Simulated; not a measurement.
## ZnS: stiffness from a series of strains

```
CELL_PARAMETERS angstrom
3.81100 0.00000 0.00000
-1.90550 3.30042 0.00000
0.00000 0.00000 6.23400
ATOMIC_POSITIONS crystal
Zn 0.33333 0.66667 0.00000
Zn 0.66667 0.33333 0.50000
S 0.33333 0.66667 0.38500
S 0.66667 0.33333 0.88500
```

Atoms are numbered in the order listed.

The cell is COD entry 9008878, as deposited and not checked against the literature; nothing was relaxed. It differs from other determinations.

Computed with DFT, PBE, all-electron LAPW, scalar-relativistic.

Settings: a Γ-centred 8×8×5 k mesh, Fermi–Dirac smearing of 0.03 eV, basis error target 1 meV/atom, no spin polarisation.

The strain is applied along the Cartesian axes of the cell as listed (the other components stay zero). Fractional coordinates are held (clamped ions).

σ is the change of stress from the unstrained cell, whose pressure is 2.34 GPa (positive in compression); in σ tension is positive, so slopes are stress–strain coefficients at that pressure.

Only quantities that a quadratic follows smoothly over the whole series are listed; rougher ones are left out.

| εxx = εyy | σzz (GPa) | σxx (GPa) |
| --- | --- | --- |
| -0.0300 | -2.08 | -7.86 |
| -0.0100 | -0.63 | -2.33 |
| 0.0000 | 0.00 | 0.00 |
| 0.0100 | 0.59 | 2.07 |
| 0.0200 | 1.13 | 3.91 |
| 0.0300 | 1.63 | 5.54 |

**Question.** Fit the series and read off the stiffness at zero strain.

**Answer.** Least-squares fits y = p0 + p1 x + p2 x² to the rows give σzz (GPa): p1 = 61.7, p2 = -250; σxx (GPa): p1 = 223, p2 = -1300. So C13 + C23 = 62 GPa and C11 + C12 = 223 GPa, for these axes.

**Question.** One run, at εxx = εyy = -0.0200, is withheld. Predict its row.

**Answer.** The fits give -1.33, -4.98; the run gave -1.32, -4.94.

Cost: 7 timed runs behind this (inputs of 4 atoms) took 48 to 73 s of wall time each (median 60 s), on one thread of various Arm Neoverse and Intel Xeon processors. Launch command: `dft run input.yaml --threads 1 --pin off --max-ram 4096MiB --backend cpu --events-out ev --progress --plain --runs-dir out`. The hosts were shared, so the times are rough. The program was a development build.
